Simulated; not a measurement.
Sb under changes of volume

One of the cells (26.666 Å³/atom); the others are scaled copies at fixed shape and fractional positions:

```
Sb
1.0
     0.00000    2.37124    2.37124
     2.37124    0.00000    2.37124
     2.37124    2.37124    0.00000
Sb
1
Direct
  0.00000 0.00000 0.00000
```

This isn't the form of Sb at room conditions, which is rhombohedral.

```yaml
Program: an electronic-structure code
Functional: r2SCAN
Potentials_or_basis: all-electron LAPW, scalar-relativistic
Cutoff: 156 eV (chosen from the basis error)
Basis_error_allowed: 0.001 eV/atom
k_mesh: 10 × 10 × 10
Occupations: fermi-dirac, width 0.05 eV
Spin: no spin polarisation
```

```tsv
volume (Å³/atom)	energy over the lowest point (meV/atom)	pressure (GPa)
25.066	32.63	5.6
25.599	17.30	3.9
26.133	7.26	2.4
26.666	1.71	1.1
27.199	0.00	-0.1
27.733	1.94	-1.2
28.266	?	?
```

Question: What does the run at 28.266 Å³/atom give?

Answer: Energy over the lowest point 7.37 meV/atom; pressure -2.2 GPa.

Worked out: A Birch-Murnaghan fit of order 3 (a polynomial in V^(-2/3)) to the other rows has its minimum at 27.17 Å³/atom with B0 = V·E''(V) = 53 GPa and B' = 5.9. It gives 6.80 meV/atom at 28.266 Å³/atom, against the run's 7.37, and -dE/dV = -1.9 GPa, against -2.2.

Energies are extrapolated to zero smearing.

Timing: 7 timed runs behind this (r2SCAN single point) took 4 to 4.9 s of wall time each (median 4.4 s), on one thread of AMD EPYC 7R43 (Zen 3). Launch command: `dft run input.yaml --threads 1 --pin off --max-ram 3072MiB --backend cpu --events-out ev --progress --plain --runs-dir out`. The hosts were shared, and the program was a development build.
